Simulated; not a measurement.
**K-39 NMR of the central transition in K3YF6**

Cell: a Materials Project structure (computed, not necessarily an observed phase), taken as it stands.

Space group P2_1/c (No. 14); a = 6.2823, b = 6.5671, c = 10.7795 Å, β = 124.17°.

```csv
site,Wyckoff,site symmetry,x,y,z
K1,4e,1,0.2763,0.0563,0.7569
K5,2d,-1,0.5000,0.0000,0.5000
Y,2a,-1,0.0000,0.5000,0.5000
F9,4e,1,0.1056,0.0634,0.2259
F13,4e,1,0.7520,0.2682,0.9235
F17,4e,1,0.6695,0.6776,0.4501
```

One atom of each set is listed.

Computed with an electronic-structure code: DFT, r2SCAN, plane waves and PAW, scalar-relativistic, 500 eV cutoff, Γ-centred 5×4×3 k-points, Fermi–Dirac smearing 0.02 eV.

K-39 has I = 3/2 and Q = 60.30 mb (Pyykkö 2018); at 23.5 T its Larmor frequency is ν₀ = 46.7 MHz. Only the quadrupole interaction is simulated: positions count from each site's isotropic chemical shift, and J coupling is left out, as are shift anisotropy and dipolar coupling, which fast spinning averages.

Q: Simulate the second-order pattern (fast magic-angle spinning, Gaussian broadening 0.4 kHz) of site K1 (7 F at 2.63–3.09 Å; also 1 F at 3.43 Å).

A: The calculation gives C_Q = -2.30 MHz and η = 0.92, so ν_Q = 1.15 MHz and the centre of gravity lies at -77.4 ppm (-3.62 kHz).

(offset (kHz), height): (-8.486, 0), (-8.197, 2), (-7.907, 8), (-7.618, 15), (-7.328, 17), (-7.039, 18), (-6.749, 19), (-6.460, 20), (-6.170, 21), (-5.881, 22), (-5.591, 24), (-5.302, 25), (-5.012, 28), (-4.723, 36), (-4.433, 63), (-4.144, 92), (-3.854, 100), (-3.565, 84), (-3.276, 64), (-2.986, 53), (-2.697, 46), (-2.407, 42), (-2.118, 38), (-1.828, 35), (-1.539, 33), (-1.249, 31), (-0.960, 30), (-0.670, 28), (-0.381, 26), (-0.091, 18), (0.198, 4), (0.488, 0)

The run took 2.9 min of wall time (2.9 min of CPU time) and 1.7 GiB at its peak, on 1 thread of Arm Neoverse V1 (aarch64; 8 cores open to the job, memory cap 2.5 GiB, no GPU), a shared host with a load of 0.5 a core.
